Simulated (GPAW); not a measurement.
Here is a GPAW 26.7.0 calculation.

File run.py:

```python
from ase import Atoms
from ase.dft.bandgap import bandgap
from ase.io import write
from ase.units import GPa
from gpaw import GPAW, PW

atoms = Atoms(['Hg', 'S'],
              cell=[[0.0, 2.790765, 2.790765],
                    [2.790765, 0.0, 2.790765],
                    [2.790765, 2.790765, 0.0]],
              scaled_positions=[[0.0, 0.0, 0.0],
                                [0.5, 0.5, 0.5]],
              pbc=True)

calc = GPAW(mode=PW(600),
            xc='PBE',
            kpts={'size': (8, 8, 8), 'gamma': True},
            occupations={'name': 'methfessel-paxton', 'order': 0, 'width': 0.018000000000000002},
            nbands=18,
            convergence={'density': 1e-05, 'energy': 1e-05},
            maxiter=150,
            txt='gpaw.txt')
atoms.calc = calc
energy = atoms.get_potential_energy()
forces = atoms.get_forces()
stress = atoms.get_stress()
calc.write('gs.gpw')
write('result.traj', atoms)
print(f'Energy: {energy:.6f} eV')
print('Forces (eV/A):')
print(forces.round(4))
print('Stress (GPa):', (stress / GPa).round(3))
print('Fermi level:', round(calc.get_fermi_level(), 4), 'eV')
print(f'Gap: {bandgap(calc)[0]:.4f} eV, direct: {bandgap(calc, direct=True)[0]:.4f} eV')
```

Potentials or basis: GPAW PAW data sets (gpaw-data 1.2.1), pw.

Launch:

```console
$ OMP_NUM_THREADS=1 python run.py
```

(1) What does it give for the band gap on the k mesh?

(2) What does it give for the pressure?

Answers

(1) none (metal or under the smearing width).

(2) -0.3 GPa.

Time and hardware: the PBE single point behind this (2 atoms in its input) took 14 s of wall time on one thread of Arm Neoverse V2. The host was shared, so the time is rough.
